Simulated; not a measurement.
A 4-atom cell of CsS started from a crystallographic database at its r2SCAN geometry, run in a PAW code at 2 levels of theory. No spin polarisation and no zero-point or thermal motion.

The LDA input:
```yaml
crystal:
  lattice:
    - [-2.6019514057, 3.6998729206, 4.4732624792]
    - [2.6019514057, -3.6998729206, 4.4732624792]
    - [2.6019514057, 3.6998729206, -4.4732624792]
  atoms:
    - { symbol: Cs, position: [0.7665817184, 0.2665817184, 0.5] }
    - { symbol: Cs, position: [0.2334182816, 0.7334182816, 0.5] }
    - { symbol: S, position: [0.8571302076, 0.0, 0.8571302076] }
    - { symbol: S, position: [0.1428697924, 0.0, 0.1428697924] }
kpoints:
  mp_grid: { grid: [6, 6, 6] }
  band_path:
    path:
      - [0.0, 0.0, 0.0]
      - [0.5, 0.5, -0.5]
      - [0.3345842703, 0.6654157297, -0.3345842703]
      - [-0.3345842703, 0.3345842703, 0.3345842703]
      - [0.4210270716, -0.4210270716, 0.4210270716]
      - [0.5789729284, 0.4210270716, -0.4210270716]
      - [0.0, 0.5, 0.0]
      - [0.25, 0.25, 0.25]
      - [0.5, 0.0, 0.0]
      - [0.2105135358, -0.2105135358, 0.2105135358]
      - [0.1666666667, -0.1666666667, 0.1666666667]
    npoints: 1
hamiltonian:
  xc: lda
scf:
  occupations: { method: fixed }
  n_extra_bands: 5
output:
  forces: true
  stress: true
  eigenvalues: true
```

Main results, then, where recorded, the levels near the gap in eV from the Fermi energy (columns number the bands from 0), one row a point of the path (Γ, X, F₂, Σ₀, Y₀, U₀, R, W, S, Γ–Y₀ (0.50), Γ–Y₀ (0.40)):
```
Crystal: 4 atoms, lattice volume = 172.254 Å³
Symmetry: 8 space group operations
Space group: Immm (ITA 71)
```
```
Basis set: ecut = 420 eV, 3383 PW (Γ)
k-points: 46 of 216
SCF converged after 7 iterations
Free energy (F): -12752.761297 eV
Fermi energy:    3.573442 eV
--- Forces (eV/Å), atoms counted from 1 ---
  atom   1  Cs      0.00000      0.00000      0.11492
  atom   2  Cs      0.00000      0.00000    -0.11492
  atom   3  S       0.00000      0.09680      0.00000
  atom   4  S       0.00000    -0.09680      0.00000
--- Stress (GPa, compression-positive) ---
       -1.619997       0.000000       0.000000
        0.000000      -1.626631       0.000000
        0.000000       0.000000      -1.800073
  P = ⅓ Tr σ = -1.6822 GPa (-16.822 kbar)
```
```tsv
band_10	band_11	band_12	band_13	band_14	band_15	band_16	band_17
-3.928	-2.743	-2.741	-0.465	0.000	1.934	2.430	3.056
-3.874	-3.054	-2.489	-0.396	-0.174	2.394	2.515	3.397
-3.892	-2.678	-2.539	-0.435	-0.383	2.468	2.618	3.656
-3.892	-2.678	-2.539	-0.435	-0.383	2.468	2.618	3.656
-3.869	-3.012	-2.504	-0.402	-0.193	2.158	2.543	3.673
-3.869	-3.012	-2.504	-0.402	-0.193	2.158	2.543	3.673
-3.836	-2.673	-2.487	-0.549	-0.318	2.622	2.729	3.840
-3.821	-2.659	-2.493	-0.533	-0.530	2.154	3.487	3.672
-3.853	-2.819	-2.607	-0.346	-0.324	1.828	3.355	3.405
-3.863	-2.773	-2.646	-0.356	-0.262	1.464	2.905	4.019
-3.877	-2.753	-2.679	-0.392	-0.187	1.502	2.780	3.938
```

With LDA the valence top lies at Γ and the conduction bottom at Γ–Y₀ (0.50 of the way from Γ), 1.46 eV higher; the smallest vertical gap, at Γ–Y₀ (0.40 of the way from Γ), is 1.69 eV.

**Question.** Another run on the same cell gave
```
Basis set: ecut = 500 eV, 4389 PW (Γ)
k-points: 46 of 216
SCF converged after 6 iterations
Free energy (F): -13188.010559 eV
Fermi energy:    3.650302 eV
--- Forces (eV/Å), atoms counted from 1 ---
  atom   1  Cs      0.00000      0.00000    -0.00039
  atom   2  Cs      0.00000      0.00000      0.00039
  atom   3  S       0.00000    -0.00032      0.00000
  atom   4  S       0.00000      0.00032      0.00000
--- Stress (GPa, compression-positive) ---
       -0.001233       0.000000       0.000000
        0.000000       0.008421       0.000000
        0.000000       0.000000      -0.001515
  P = ⅓ Tr σ = 0.0019 GPa (0.019 kbar)
```
```tsv
band_10	band_11	band_12	band_13	band_14	band_15	band_16	band_17
-4.029	-2.843	-2.835	-0.460	0.000	2.588	2.904	3.616
-3.978	-3.104	-2.600	-0.388	-0.197	2.855	2.964	4.080
-3.991	-2.770	-2.638	-0.422	-0.388	2.907	3.063	4.332
-3.991	-2.770	-2.638	-0.422	-0.388	2.907	3.063	4.332
-3.975	-3.067	-2.614	-0.391	-0.214	2.649	3.007	4.309
-3.975	-3.067	-2.614	-0.391	-0.214	2.649	3.007	4.309
-3.946	-2.757	-2.601	-0.543	-0.309	3.072	3.180	4.436
-3.938	-2.741	-2.604	-0.524	-0.499	2.664	4.087	4.150
-3.970	-2.897	-2.714	-0.332	-0.317	2.313	3.882	3.959
-3.978	-2.859	-2.752	-0.362	-0.244	2.014	3.437	4.674
-3.990	-2.842	-2.783	-0.394	-0.173	2.059	3.335	4.574
```
Which level of theory and mesh gave it?

**Answer.** It is r2SCAN, on 6×6×6; the blocks that differ from the first input, but for the band path:
```yaml
hamiltonian:
  xc: r2scan
```
With r2SCAN the valence top lies at Γ and the conduction bottom at Γ–Y₀ (0.50 of the way from Γ), 2.01 eV higher; the smallest vertical gap, at Γ–Y₀ (0.40 of the way from Γ), is 2.23 eV. The mean stress is close to zero (0.00 GPa).

Totals of different functionals can't be compared.

Spin-orbit coupling is left out.

Timing: 5 timed runs behind this (inputs of 4 atoms) took 6.9 to 56 s of wall time each (median 15 s), on 2 threads (processor not recorded). For example: LDA single point, 6.9 s; r2SCAN single point, 15 s; r2SCAN relaxation, 56 s. Launch command: `dft run input.yaml --threads 2 --pin off --max-ram 2211MiB --backend cpu --events-out ev --progress --plain --runs-dir out`. The times give a sense of scale, and aren't a controlled comparison. The program was a development build.
